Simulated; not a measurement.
Mg3Ti:

```
Ti Mg
1.0
    -1.53482    5.09108    2.71122
     1.53482   -5.09108    2.71122
     1.53482    5.09108   -2.71122
Ti Mg
1 3
Direct
  0.33333 0.33333 0.00000
  0.25075 0.00038 0.25037
  0.75001 0.00038 0.74963
  0.83258 0.33258 0.50000
```

The cell comes from a database or a generator and needn't be the stable form of this composition.

```yaml
Program: an electronic-structure code
Task: single point
Functional: PBE
Potentials_or_basis: built-in PAW
Cutoff: "420 eV (not typed: the program's choice for these potentials)"
k_mesh: 10 × 10 × 10
Occupations: fermi-dirac, width 0.05 eV
Spin: no spin polarisation
```

On this cell: pressure -0.6 GPa; largest force 0.096 eV/Å; band gap on the k mesh none (metal or under the smearing width).

The same run follows on a disturbed copy (atoms moved at random, drawn with an rms of 0.05 Å):

```
CELL_PARAMETERS angstrom
-1.53482 5.09108 2.71122
1.53482 -5.09108 2.71122
1.53482 5.09108 -2.71122
ATOMIC_POSITIONS crystal
Ti 0.33483 0.33747 0.00369
Mg 0.24520 0.99277 0.23795
Mg 0.75810 0.00402 0.75298
Mg 0.82886 0.33287 0.49982
```

Question: What changes?

Answer: The energy (extrapolated to zero smearing) moves by +3.8 meV/atom; pressure -0.6 GPa; largest force 0.253 eV/Å; band gap on the k mesh none (metal or under the smearing width).

Forces in eV/Å, atoms in the order of the input:
```
Ti  -0.022 -0.038  0.015
Mg   0.040  0.233  0.091
Mg  -0.009 -0.239 -0.024
Mg  -0.010  0.045 -0.083
```

Stress tensor (GPa, compression positive):
```
-3.18 -0.02  0.16
-0.02  0.28 -0.07
 0.16 -0.07  0.95
```

Timing: of two timed runs behind this (PBE single point; inputs of 4 atoms), the shorter needed 16 s of wall time and the longer 45 s, on 2 threads of Arm Neoverse V1. Launch command: `dft run input.yaml --threads 2 --pin off --max-ram 5120MiB --backend cpu --events-out ev --progress --plain --runs-dir out`. The hosts were shared with other jobs. The program was a development build.
